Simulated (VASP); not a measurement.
Te2Pd, 3 atoms in the cell. It takes space group P-3m1 (No. 164, trigonal). The conventional cell has a = 4.028 Å, b = 4.028 Å, c = 5.118 Å, α = 90.00°, β = 90.00°, γ = 120.00°. Te (site symmetry 3m) has 3 Pd at 2.65 Å as nearest neighbours. Around Pd (site symmetry -3m) lie 6 Te at 2.65 Å. 

```yaml
Program: VASP 6.6.1
Task: single point
Functional: PBE
Potentials_or_basis: VASP PAW PBE potentials, release 64 (Te, Pd)
Cutoff: 520 eV
k_mesh: 11 × 11 × 7
Occupations: fermi-dirac, width 0.05 eV
Spin: no spin polarisation
Dipole_correction: no
Further_INCAR_settings: ALGO = Fast; EDIFF = 1e-07; NBANDS = 18
```

Potentials or basis: VASP PAW PBE potentials, release 64 (Te, Pd).

The run is started by

```sh
$ cat potpaw_PBE.64/Te/POTCAR potpaw_PBE.64/Pd/POTCAR > POTCAR
$ mpirun -np 1 vasp_std > vasp.out
```

Hardware: 1 thread of Intel(R) Xeon(R) 6975P-C (Granite Rapids), with other jobs on the host.

**Question.** Estimate the wall time of this run.

**Answer.** Run time: 54 s on 1 thread of Intel(R) Xeon(R) 6975P-C (Granite Rapids), with other jobs on the host, peak memory 0.27 GiB. Counts: scf iterations 16, k points 94.
